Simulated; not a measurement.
NbRu under pressure: fit and missing row

NbRu, Pm-3m, a = 3.139 Å. The structure is a COD entry; whether it is the stable form wasn't checked. The program: PBEsol, PAW, 420 eV, Γ-centred 14×14×14 mesh on 2 atoms, Gaussian smearing 0.10 eV; no spin polarisation. Cell and atoms are relaxed at each pressure, and no other structure is tried, so the rows at high pressure may lie past a change of phase.

| V (Å³/atom) | P (GPa) |
| --- | --- |
| ? | 59.98 |
| 14.047 | 30.00 |
| 14.672 | 15.00 |
| 15.016 | 8.00 |
| 15.290 | 2.99 |
| 15.468 | -0.01 |
| 15.656 | -2.99 |

Question: Take V0 = 15.468 Å³/atom, count pressures from its P0 = -0.01 GPa, fit the third-order Birch–Murnaghan form to the other rows, and predict the missing volume.

Answer: With the Eulerian strain f = ½[(V0/V)^(2/3) − 1] and y = (P − P0)/[3f(1 + 2f)^(5/2)], the form is the line y = B0 + 1.5 B0 (B0′ − 4) f. Rows (f, y): 0.03318, 256.7; 0.01792, 255.7; 0.00998, 254.6; 0.00387, 253.5; -0.00401, 252.8. Means f = 0.01219, y = 254.66; Σ(Δf)² = 0.0008100, ΣΔfΔy = 0.08869; the slope is their ratio. y = 253.3 + 109.5 f GPa, so B0 = 253.3 GPa and B0′ = 4 + 2 × (109.5)/(3 × 253.3) = 4.29. P = 59.98 GPa is met at f = 0.05841 (y = 259.70), so V = V0 (1 + 2f)^(−3/2) = 13.106 Å³/atom. The run gave 13.093 Å³/atom, so the fit is 0.013 Å³/atom too high, 0.51 % of the span of the series, against an rms of 0.0005 Å³/atom on the fitted rows. The row lies outside the fitted range. The points of y bend away from a line: a fourth-order term fitted to them gives P = 59.95 GPa at this row's volume (the line 60.45, the run 59.98).

Run times: 7 of the runs behind this (inputs of 2 atoms) took 15 to 51 s of wall time each (median 17 s), on one thread of Arm Neoverse V1 or Intel Xeon at 2.5 GHz (Skylake/Cascade Lake). For example: PBEsol cell relaxation, 51 s. Launch command: `dft run input.yaml --threads 1 --pin off --max-ram 2560MiB --backend cpu --events-out ev --progress --plain --runs-dir out`. The hosts were shared, so the times are rough. The program was a development build.
